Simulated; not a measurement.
# P2W (Cmc2_1): settings compared

Aim: see how the results for P2W move with the level of theory and the settings. Levels: LDA, r2SCAN. Tasks: relaxation of cell and atoms.

All numbers are computed with an electronic-structure code; they aren't measurements. Logs are shortened: lines on timing, memory, paths and dates and some standing lists are left out, and cuts for length are marked.

## (1) The crystal as given

It takes space group Cmc2_1 (No. 36, orthorhombic). Conventional cell: a = 3.165 Å, b = 11.160 Å, c = 4.973 Å, α = 90.00°, β = 90.00°, γ = 90.00°. W (site symmetry m) is surrounded by 7 P at 2.48 to 2.49 Å. Around P (site symmetry m) lie 1 P at 2.15 Å. Around P (site symmetry m) lie 1 P at 2.15 Å.

## (2) Relaxation of cell and atoms, LDA

Contents of input.yaml:

```yaml
crystal:
  lattice:
    - [1.58245, -5.57995, 0.0]
    - [1.58245, 5.57995, 0.0]
    - [0.0, 0.0, 4.9732]
  atoms:
    - { symbol: W, position: [0.09314, 0.90686, 0.5] }
    - { symbol: W, position: [0.90686, 0.09314, 0.0] }
    - { symbol: P, position: [0.298, 0.702, 0.3003] }
    - { symbol: P, position: [0.702, 0.298, 0.8003] }
    - { symbol: P, position: [0.4299, 0.5701, 0.6167] }
    - { symbol: P, position: [0.5701, 0.4299, 0.1167] }
hamiltonian:
  xc: lda
  pseudopotentials: { kind: paw }
kpoints:
  mp_grid: { grid: [9, 9, 6] }
scf:
  occupations: { method: fermi_dirac, width: 0.05 }
output:
  forces: true
  stress: true
  eigenvalues: true
relax:
  f_tol: 0.01
  max_steps: 40
  cell: { stress_tol: 0.05 }
```

Potentials or basis: built-in PAW.

Run with:

```console
$ dft run input.yaml --threads 2 --pin off --max-ram 5632MiB --backend cpu --events-out ev --progress --plain --runs-dir out
```

Log:

```text
Warning: RAYON_NUM_THREADS=2 ignored (pool sized by the plan → 2); use --threads N
Engine: dft, aarch64-unknown-linux-gnu
Pseudopotentials: kind: paw
Pseudopotential: W, paw, valence charge 14, recommended cutoff 420 eV (normal), W.paw
Pseudopotential: P, paw, valence charge 5, recommended cutoff 420 eV (normal), P.paw
Functional definition: SPW92
  exchange = slater_x
  correlation = pw_c
Crystal: 6 atoms, lattice volume = 87.827 Å³
Basis set: ecut = 420 eV, 1735 PW (Γ)
Bands: 30, of which v1, the nominal top of the filled ones, is band 24 counted from 1 (23 counted from 0)
Symmetry: 4 space group operations
Space group: Cmc21 (ITA 36), of the structure as read, at distance tolerance 4.4e-5 Å
k-points: 100 of 486 (time reversal used)
Non-local potential: W, projectors of the file, l = 0: 3, l = 1: 2, l = 2: 2, l = 3: 1
Non-local potential: P, projectors of the file, l = 0: 2, l = 1: 2, l = 2: 2
PAW form: soft (Blöchl's): semilocal exchange-correlation on the pseudo side does not see the compensation charge
PAW frozen core: W, regenerated for the run's functional, and the local potential with it (the file was generated under x = pbe(κ = 0.804, μ = 0.2195149727645171), c = pbe(β = 0.06672455060314922))
PAW frozen core: P, regenerated for the run's functional, and the local potential with it (the file was generated under x = pbe(κ = 0.804, μ = 0.2195149727645171), c = pbe(β = 0.06672455060314922))
PAW one-centre angular grid: W, 590 points (default); XC on 64 Gauss nodes
PAW one-centre angular grid: P, 110 points (default); XC on 64 Gauss nodes
Initial density: superposition of atomic densities (neutral atoms: chi_scale 0, normalization atom), corrected by the library's trained network
Initial wavefunctions: pseudopotential atomic-orbital guess
Functional: x = slater, c = lda
SCF iter   1: F=—  HF=-23166.583675 eV  |F-HF|=—  |Δ(HF+E_count)|=         —  Δρ=9.95e-3  dr2=1.16e-1  ethr=1.77e-3  ⟨swp⟩=6.4  Hψ=14925  notcnv=0
preconditioner: auto → Kerker (q_TF=auto, 2.467 Å⁻¹)  [metal: Δε(μ)=0.030 eV  Ē_g=7.917 eV  σ=0.050 eV  W_gap=0.14  n_scr=22 (ndim 8)  ℏωp=22.4 eV  f_vac=0.000  D(μ)=1.01/eV (n_scr^D=4)]
SCF iter   2: F=—  HF=-23166.563317 eV  |F-HF|=—  |Δ(HF+E_count)|=   2.04e-2  Δρ=4.37e-3  dr2=1.18e-2  ethr=2.41e-4  ⟨swp⟩=2.0  Hψ=4436  notcnv=0  defer=64
SCF iter   3: F=—  HF=-23166.561241 eV  |F-HF|=—  |Δ(HF+E_count)|=   2.08e-3  Δρ=1.60e-3  dr2=1.53e-3  ethr=2.46e-5  ⟨swp⟩=2.8  Hψ=4265  notcnv=0  defer=64
SCF iter   4: F=—  HF=-23166.560920 eV  |F-HF|=—  |Δ(HF+E_count)|=   3.21e-4  Δρ=1.71e-4  dr2=2.60e-5  ethr=3.19e-6  ⟨swp⟩=2.2  Hψ=4234  notcnv=0  defer=64
SCF iter   5: F=—  HF=-23166.560914 eV  |F-HF|=—  |Δ(HF+E_count)|=   5.77e-6  Δρ=3.68e-5  dr2=1.75e-6  ethr=5.42e-8  ⟨swp⟩=2.4  Hψ=4557  notcnv=0  defer=64
SCF iter   6: F=-23166.560914 eV  HF=-23166.560914 eV  |F-HF|=4.66e-8  |Δ(HF+E_count)|=   2.48e-7  Δρ=8.21e-6  dr2=8.68e-8  ethr=2.08e-10  ⟨swp⟩=6.5  Hψ=15090  notcnv=0
SCF 1 converged in 6 iterations: F = -23166.560914 eV  dr2 = 8.68e-8
relax step   1: F+E_penalty+E_count = -23166.56091417 eV  Δ(F+E_penalty+E_count) = +0.000e0 eV  max|allowed force component| = 1.729e-1 eV/Å  Δτ_max = 0.0000 Å  P = -5.292 GPa  Ω = 87.827 Å³  (6 SCF iters, dr2 threshold 1.00e-7 eV, accepted)
Crystal: 6 atoms, lattice volume = 84.372 Å³
Basis set: ecut = 420 eV, 1643 PW (Γ)
Initial density: handed on by an earlier stage of this run
Initial wavefunctions: those handed on with the density
iter 1 solved again at ethr=4.60e-5 eV; its pass at ethr=3.10e-3 eV (dr2=2.21e-2 eV) is discarded
SCF iter   1: F=—  HF=-23166.593431 eV  |F-HF|=—  |Δ(HF+E_count)|=         —  Δρ=3.80e-3  dr2=2.32e-2  ethr=4.60e-5  ⟨swp⟩=1.1  Hψ=15903  notcnv=0
preconditioner: auto → Kerker (q_TF=auto, 2.484 Å⁻¹)  [metal: Δε(μ)=0.043 eV  Ē_g=8.198 eV  σ=0.050 eV  W_gap=0.21  n_scr=22 (ndim 8)  ℏωp=22.9 eV  f_vac=0.000  D(μ)=1.00/eV (n_scr^D=4)]
SCF iter   2: F=—  HF=-23166.589339 eV  |F-HF|=—  |Δ(HF+E_count)|=   4.09e-3  Δρ=1.92e-3  dr2=4.79e-3  ethr=4.60e-5  ⟨swp⟩=2.1  Hψ=3883  notcnv=0
SCF iter   3: F=—  HF=-23166.588045 eV  |F-HF|=—  |Δ(HF+E_count)|=   1.29e-3  Δρ=6.27e-4  dr2=6.10e-4  ethr=9.97e-6  ⟨swp⟩=2.2  Hψ=4593  notcnv=0
[... 25 lines left out ...]
Crystal: 6 atoms, lattice volume = 85.594 Å³
iter 1 solved again at ethr=2.97e-9 eV; its pass at ethr=3.10e-3 eV (dr2=1.43e-6 eV) is discarded
SCF iter   1: F=—  HF=-23166.601499 eV  |F-HF|=—  |Δ(HF+E_count)|=         —  Δρ=4.37e-5  dr2=1.83e-6  ethr=2.97e-9  ⟨swp⟩=3.0  Hψ=15761  notcnv=0
preconditioner: auto → Kerker (q_TF=auto, 2.478 Å⁻¹)  [metal: Δε(μ)=0.057 eV  Ē_g=8.122 eV  σ=0.050 eV  W_gap=0.27  n_scr=22 (ndim 8)  ℏωp=22.7 eV  f_vac=0.000  D(μ)=1.00/eV (n_scr^D=4)]
SCF iter   2: F=—  HF=-23166.601498 eV  |F-HF|=—  |Δ(HF+E_count)|=   4.14e-7  Δρ=2.48e-5  dr2=6.06e-7  ethr=2.97e-9  ⟨swp⟩=1.4  Hψ=3509  notcnv=0
SCF iter   3: F=-23166.601498 eV  HF=-23166.601498 eV  |F-HF|=5.91e-9  |Δ(HF+E_count)|=   2.05e-7  Δρ=3.16e-6  dr2=9.81e-9  ethr=6.85e-11  ⟨swp⟩=3.8  Hψ=12622  notcnv=0
SCF 5 converged in 3 iterations: F = -23166.601498 eV  dr2 = 9.81e-9
relax step   5: F+E_penalty+E_count = -23166.60149822 eV  Δ(F+E_penalty+E_count) = -2.126e-5 eV  max|allowed force component| = 6.353e-3 eV/Å  Δτ_max = 0.0002 Å  P = -0.010 GPa  Ω = 85.594 Å³  energy of the carried Pulay correction = +7.994e-4 eV  (3 SCF iters, dr2 threshold 3.29e-8 eV, accepted)
Initial wavefunctions: pseudopotential atomic-orbital guess (no wavefunctions were taken with the density)
iter 1 solved again at ethr=1.02e-7 eV; its pass at ethr=3.10e-3 eV (dr2=4.89e-5 eV) is discarded
SCF iter   1: F=—  HF=-23166.600782 eV  |F-HF|=—  |Δ(HF+E_count)|=         —  Δρ=3.84e-5  dr2=1.51e-7  ethr=1.02e-7  ⟨swp⟩=3.1  Hψ=22690  notcnv=0
SCF iter   2: F=—  HF=-23166.600785 eV  |F-HF|=—  |Δ(HF+E_count)|=   2.77e-6  Δρ=2.01e-5  dr2=4.11e-8  ethr=3.15e-10  ⟨swp⟩=2.0  Hψ=5303  notcnv=0
SCF iter   3: F=—  HF=-23166.600785 eV  |F-HF|=—  |Δ(HF+E_count)|=   3.33e-8  Δρ=8.75e-7  dr2=4.84e-10  ethr=8.56e-11  ⟨swp⟩=2.0  Hψ=4716  notcnv=0
SCF iter   4: F=-23166.600785 eV  HF=-23166.600785 eV  |F-HF|=1.82e-11  |Δ(HF+E_count)|=  4.37e-11  Δρ=2.40e-7  dr2=4.50e-11  ethr=1.00e-12  ⟨swp⟩=6.3  Hψ=12859  notcnv=0
SCF 6 converged in 4 iterations: F = -23166.600785 eV  dr2 = 4.50e-11
relax step   6: F+E_penalty+E_count = -23166.60078506 eV  Δ(F+E_penalty+E_count) = +7.132e-4 eV  max|allowed force component| = 6.316e-3 eV/Å  Δτ_max = 0.0000 Å  P = -0.020 GPa  Ω = 85.594 Å³  stress off target by 4.47e-2 GPa  SCF on the basis re-selected at this cell (its energy is not comparable with the rows above)  (4 SCF iters)
basis re-selected at this cell: Δ(F+E_penalty+E_count) = +7.132e-4 eV, ΔP = -0.010 GPa vs the last step (what re-selecting the basis moved, of the pressure what is left beyond the Pulay correction that the steps carried, after the strain that the cell walked since its last selection, with what the two solves' SCF thresholds leave and, on support functions, any second-order correction that the steps lacked; it is no measure of the basis error at this ecutwfc). This SCF's stress stands 4.47e-2 GPa from its target on what of the cell is left free (relax.cell.stress_tol is 5.00e-2 GPa) and its largest allowed force component is 6.32e-3 eV/Å (relax.f_tol is 1.00e-2 eV/Å): within both
SCF converged after 4 iterations
Free energy (F): -23166.600785 eV
Harris-Foulkes:  -23166.600785 eV  (|F-HF|=1.82e-11)
Internal energy: -23166.592493 eV  (E = F + TS)
E sigma→0 (E₀):  -23166.596639 eV
Entropy (-TS):   -0.008292 eV (-1.382 meV/atom)
Fermi energy:    15.709613 eV
--- Per-component energies (eV) ---
  E_band       = -186.945928
  E_kinetic    = 1205.422699
  E_local      = -2089.912380  (includes V_loc(G=0)·N_el)
  E_nonlocal   = 152.689443
  E_hartree    = 786.858817
  E_xc         = -784.208255
  E_vxc        = -733.611388  (∫ρ·V_xc dr)
  E_paw        = -18780.634934  (= ΣΔE_a)
  E_vpaw       = -295.251931  (= ΣTr[D̂ρ^β])
  E_aug_tail   = -0.000112  (compensation charges beyond the density's cutoff)
  E_ewald      = -3657.843483
  E_core_change = 1.035712  (= ΣΔE_core)
  E_smearing   = -0.008292  (= −TS)
  E_closure    = 0.000000  (closes the sum)
  Σ components = -23166.600785   (vs F -23166.600785, Δ=0.00e0)
--- Forces (eV/Å), atoms counted from 1 ---
  atom   1  W      0.00000000    -0.00115909    -0.00631598
  atom   2  W      0.00000000     0.00115909    -0.00631598
  atom   3  P      0.00000000    -0.00082847     0.00455826
  atom   4  P      0.00000000     0.00082847     0.00455826
  atom   5  P      0.00000000     0.00395104     0.00175679
  atom   6  P      0.00000000    -0.00395104     0.00175679
  max |Σ_I F_I| component: 1.88e-6 eV/Å
--- Stress (GPa, compression-positive) ---
        0.000239       0.000000      -0.000000
        0.000000      -0.015598       0.000000
       -0.000000       0.000000      -0.044719
  P = ⅓ Tr σ = -0.0200 GPa (-0.200 kbar)
--- Band table (eV; the first three rows and the last of 100) ---
  k-point 0: bands = ["-58.2347", "-58.2274", "-22.5882", "-22.5882", "-22.5682", "-22.5360", "-22.4663", "-22.4522", "0.2510", "3.1035", "5.2629", "6.0249", "8.1048", "9.0229", "10.1868", "10.8471", "11.5479", "13.0475", "13.0915", "13.1473", "13.5143", "14.1276", "14.4300", "14.7936", "15.9960", "17.0542", "17.0793", "17.7508", "18.6204", "19.8529"]
  k-point 1: bands = ["-58.2342", "-58.2279", "-22.5869", "-22.5868", "-22.5695", "-22.5426", "-22.4627", "-22.4513", "0.4248", "3.0066", "5.3008", "5.4919", "8.4218", "9.2430", "9.2594", "11.5609", "11.8853", "12.6616", "12.8820", "13.2114", "14.0815", "14.1903", "14.3927", "15.1204", "16.1426", "17.0641", "17.2048", "18.0468", "18.4560", "19.6157"]
  k-point 2: bands = ["-58.2329", "-58.2292", "-22.5831", "-22.5819", "-22.5732", "-22.5571", "-22.4559", "-22.4502", "0.9266", "2.5107", "5.1209", "5.3509", "8.0160", "8.2471", "10.6091", "11.9718", "12.3443", "12.3939", "12.4918", "13.2360", "14.3802", "14.4564", "14.8852", "15.5619", "16.4457", "16.9296", "17.4755", "18.0799", "18.7229", "19.6033"]
  k-point 99: bands = ["-58.2311", "-58.2311", "-22.5781", "-22.5781", "-22.5766", "-22.5766", "-22.4466", "-22.4466", "2.2700", "2.2700", "3.7382", "3.7382", "9.7907", "9.7907", "11.2442", "11.2442", "12.4911", "12.4911", "12.6080", "12.6080", "13.9212", "13.9212", "14.5575", "14.5575", "16.7341", "16.7341", "18.5333", "18.5333", "18.8515", "18.8515"]
--- Relaxed structure (5 steps of the walk, 5 accepted, 1 SCFs on fresh bases) ---
  F+E_penalty+E_count = -23166.60078506 eV   max|allowed force component| = 6.316e-3 eV/Å   (the final SCF, on the basis selected at the relaxed cell)
  cell:  # Å, volume = 85.5936 Å³
    - [1.5673977233720688, -5.540297497397027, -4.884821614667939e-18]
    - [1.5673977233720688, 5.540297497397027, -4.884821614667936e-18]
    - [-1.5351635030532766e-17, 1.614394390616616e-33, 4.928321626424938]
  atoms:
    - { symbol: W, position: [0.0932447179468287, 0.9067552820531712, 0.5001816608431585] }
    - { symbol: W, position: [0.9067552820531712, 0.0932447179468287, 0.00018166084315840507] }
    - { symbol: P, position: [0.2970479157804549, 0.7029520842195451, 0.2993158111311146] }
    - { symbol: P, position: [0.7029520842195451, 0.2970479157804549, 0.7993158111311146] }
    - { symbol: P, position: [0.4299494491510939, 0.5700505508489063, 0.6175025280257271] }
    - { symbol: P, position: [0.5700505508489063, 0.4299494491510939, 0.11750252802572708] }
```

It took 72 s on 2 threads of Arm Neoverse V2, shared host; peak memory 0.48 GiB.

Results:

```
Free energy                            : -23166.6008 eV
Relaxed volume                         : 14.27 Å³/atom
Relaxed cell                           : a = 5.758 Å, b = 5.758 Å, c = 4.928 Å, α = 90.00°, β = 90.00°, γ = 148.41°
Space group after relaxing (to 0.05 Å) : Cmc2_1 (No. 36)
Energy gained by relaxing              : 6.6 meV/atom
Ionic steps                            : 6
Pressure after relaxing                : 0.0 GPa
Largest force after relaxing           : 0.006 eV/Å
Band gap on the k mesh                 : none (metal or under the smearing width)
```

Forces on the atoms (eV/Å):
```
W    0.000 -0.001 -0.006
W    0.000  0.001 -0.006
P    0.000 -0.001  0.005
P    0.000  0.001  0.005
P    0.000  0.004  0.002
P    0.000 -0.004  0.002
```

Step by step:
| step | energy change (eV) | largest force (eV/Å) | volume (Å³) |
| --- | --- | --- | --- |
| 1 | 0.0000 | 0.2418 | 87.83 |
| 2 | -0.0270 | 0.1589 | 84.37 |
| 3 | -0.0404 | 0.0280 | 85.64 |
| 4 | -0.0406 | 0.0116 | 85.61 |
| 5 | -0.0406 | 0.0065 | 85.59 |
| 6 | -0.0399 | 0.0064 | 85.59 |

Final structure:
```xyz
6
Lattice="1.5674 -5.5403 0.0000 1.5674 5.5403 0.0000 0.0000 0.0000 4.9283" Properties=species:S:1:pos:R:3 pbc="T T T"
W     1.5674    4.5071    2.4651
W     1.5674   -4.5071    0.0009
P     1.5674    2.2488    1.4751
P     1.5674   -2.2488    3.9393
P     1.5674    0.7762    3.0433
P     1.5674   -0.7762    0.5791
```

Caveat: the plane-wave basis is chosen anew once the cell has moved, so the energies of steps on either side of that aren't comparable; the PAW data sets come from PBE, with cores solved anew for the run's functional, which leaves a small shift of forces and pressure. The run has no spin-orbit coupling, so splittings on W are missing.

[end of part 1 of 2]
